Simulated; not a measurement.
# PIr2: enthalpy under pressure, worked through

The calculation used an electronic-structure code, DFT PBEsol, scalar-relativistic, plane waves, PAW. Run with 420 eV cutoff, 14×14×14 k-mesh, Gaussian smearing of 0.10 eV, no spin polarisation.

The relaxed crystal:

```
CELL_PARAMETERS angstrom
0.00000 2.76634 2.76634
2.76634 0.00000 2.76634
2.76634 2.76634 0.00000
ATOMIC_POSITIONS crystal
P 0.00000 0.00000 0.00000
Ir 0.25000 0.25000 0.25000
Ir 0.75000 0.75000 0.75000
```

Cell and atoms were relaxed at each target pressure within the start's symmetry (Fm-3m), at zero temperature; other phases can be more stable under pressure. H = E + PV with P the target; E is the free energy at the smearing used, whose derivative the pressure is, per atom and counted from zero pressure.

A cell with an odd number of electrons and no spin polarisation is a metal by construction and may be lower with spin. Spin–orbit coupling is left out, which can shift energies with elements as heavy as these.

```
P (GPa) V (Å³/atom) E − E0 (meV) H − H0 (meV)
      0       14.113           0.0           0.0
      1       14.068           0.1          87.9
      4       13.933           2.2         350.1
     12       13.614          18.0        1037.7
     25       13.169          68.8        2123.7
     50       12.493         224.6        4123.4
     90       11.698         566.2        7137.7
```

Question: Thermodynamics gives dH/dP = V along a relaxed path. Integrate V over P by the trapezoid rule and compare with the computed enthalpies.

Answer: With 1 eV/Å³ = 160.22 GPa, each step adds the mean volume times ΔP / 160.22:
```
P (GPa)  ∫V dP (meV) H − H0 (meV) difference (meV)
      1         87.9          87.9               0.0
      4        350.1         350.1               0.0
     12       1037.9        1037.7               0.1
     25       2124.4        2123.7               0.7
     50       4126.6        4123.4               3.2
     90       7146.4        7137.7               8.8
```

V(P) curves upward, so the trapezoid rule runs high; integrating a smooth curve through the same points (P as a polynomial of degree 4 in ln V) puts that excess at about 8.8 meV at 90 GPa, against the 8.8 meV found.

Question: At 90 GPa, how much of the enthalpy change is stored energy and how much is the PV term?

Answer: E rises by 566 meV/atom and PV is 90 × 11.698 / 160.22 = 6571 meV/atom, so PV makes 92 % of ΔH. So between rival structures at high pressure a small difference in volume can outweigh the difference in energy: 1 % of this volume is worth 65.7 meV/atom at this pressure.

Question: What bulk modulus do the lowest pressures give?

Answer: From the pressures that the runs reached, -1.01 GPa (14.160 Å³) and 0.99 GPa (14.068 Å³), B = −ΔP/Δln V = 2.00 / 0.0065 = 305 GPa, a mean over that range.

Timing: 8 of the runs behind this (inputs of 3 atoms) took 9.8 to 20 s of wall time each (median 18 s), on 1 to 4 threads of Arm Neoverse N1 or Arm Neoverse V2. For example: PBEsol cell relaxation, 11 s on 4 threads. Launch command of the longest: `dft run input.yaml --threads 1 --pin off --max-ram 2560MiB --backend cpu --events-out ev --progress --plain --runs-dir out`. The hosts were shared with other jobs. The program was a development build.
